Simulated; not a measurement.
The system is ZrOs.

```xyz
2
Lattice="3.2630 0.0000 0.0000 0.0000 3.2630 0.0000 0.0000 0.0000 3.2630" Properties=species:S:1:pos:R:3 pbc="T T T"
Os    0.0000    0.0000    0.0000
Zr    1.6315    1.6315    1.6315
```

* Program: an electronic-structure code
* Task: relaxation of cell and atoms
* Functional: LDA
* Potentials or basis: built-in PAW
* Cutoff: 420 eV (not typed: the program's choice for these potentials)
* k mesh: 8 × 8 × 8
* Occupations: gaussian, width 0.1 eV
* Spin: no spin polarisation

At the start: volume 17.37 Å³/atom.

How do energy, volume and symmetry change on relaxing?

It ends after 5 steps and the volume is 16.74 Å³/atom (-3.6 %); space group Pm-3m (No. 221, to 0.05 Å).

Step by step:
```csv
step,energy change (eV),largest force (eV/Å),volume (Å³)
1,0.0000,0.0000,34.74
2,-0.0306,0.0000,33.71
3,-0.0317,0.0000,33.48
4,-0.0317,0.0000,33.49
5,-0.0314,0.0000,33.49
```

Final structure:
```
CELL_PARAMETERS angstrom
3.22325 0.00000 0.00000
0.00000 3.22325 0.00000
0.00000 0.00000 3.22325
ATOMIC_POSITIONS crystal
Os 0.00000 0.00000 0.00000
Zr 0.50000 0.50000 0.50000
```

Caveat: the plane-wave basis is chosen anew once the cell has moved, so the energies of steps on either side of that aren't comparable; the PAW data sets come from PBE, with cores solved anew for the run's functional, which leaves a small shift of forces and pressure.

The LDA cell relaxation behind this (2 atoms in its input) needed 8.4 s on 2 threads of Intel Xeon Platinum 8259CL (Skylake/Cascade Lake), with a peak memory of 0.4 GiB. Launch command: `dft run input.yaml --threads 2 --pin off --max-ram 5632MiB --backend cpu --events-out ev --progress --plain --runs-dir out`. The host was shared with other jobs. The program was a development build.
